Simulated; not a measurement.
Method: DFT PBE, scalar-relativistic, plane waves, PAW. Settings: cutoff 420 eV, Γ-centred meshes spaced at most about 0.3 Å⁻¹ (2π included), Gaussian smearing. No spin polarisation.

These are static total energies at zero pressure.

Compare these two cells of Cd₄Te₃Se, each relaxed at this level.

A.

```xyz
8
Lattice="2.3038 1.3301 15.0377 -2.3038 1.3301 15.0377 0.0000 -2.6602 15.0377" Properties=species:S:1:pos:R:3 pbc="T T T"
Cd    0.0000    0.0000   44.9537
Cd    0.0000    0.0000   11.4398
Cd    0.0000    0.0000   22.6052
Cd    0.0000    0.0000   33.7782
Te    0.0000    0.0000    8.5720
Te    0.0000    0.0000   19.7475
Te    0.0000    0.0000   30.9221
Se    0.0000    0.0000   42.2686
```

B.

```xyz
8
Lattice="4.6077 0.0000 0.0000 0.0000 9.2195 0.0000 0.0000 0.0000 6.5006" Properties=species:S:1:pos:R:3 pbc="T T T"
Cd    0.0000    0.0000    6.3471
Cd    2.3039    7.0233    3.3058
Cd    0.0000    4.6097    0.0478
Cd    2.3039    2.1961    3.3058
Te    0.0000    6.9808    1.6235
Te    2.3039    4.6097    4.8675
Te    0.0000    2.2386    1.6235
Se    2.3039    0.0000    4.8812
```

Question: Which arrangement of the elements on these sites is preferred, and by what margin?

Answer: B is lower, by 4 meV/atom. The two share one framework of sites and differ in which element sits where. A has Te and Se ordered on zinc blende sites, space group R3m (No. 160), 34.6 Å³/atom and a gap of 0.30 eV on its mesh; B has Te and Se ordered on zinc blende sites, space group Pmm2 (No. 25), 34.5 Å³/atom and a gap of 0.44 eV. Counting Se or Te atoms around Cd (for each partner element, those within 1.25 times its shortest distance or 1.15 times the sum of covalent radii, where it is the nearest in units of that sum or under 1.3), A and B both have Cd 4. In A, Cd on its first site has 1 Se at 2.69 Å and 3 Te at 2.84 Å; around Te on its first site lie 4 Cd at 2.84–2.87 Å; around Se lie 4 Cd at 2.69–2.76 Å; 5 more sites not described. In B, Cd on a site of symmetry mm2 has 2 Se at 2.73 Å and 2 Te at 2.86 Å; around Te on a site of symmetry m lie 4 Cd at 2.85–2.86 Å; Se has 4 Cd at 2.70–2.73 Å; 3 more sites not described. Origin: A and B, each reached from a Materials Project cell.

Spin–orbit coupling, which can matter for Te, is left out. Kohn–Sham gaps at this level usually fall short of measured ones. The missing spin–orbit coupling can work the other way here.
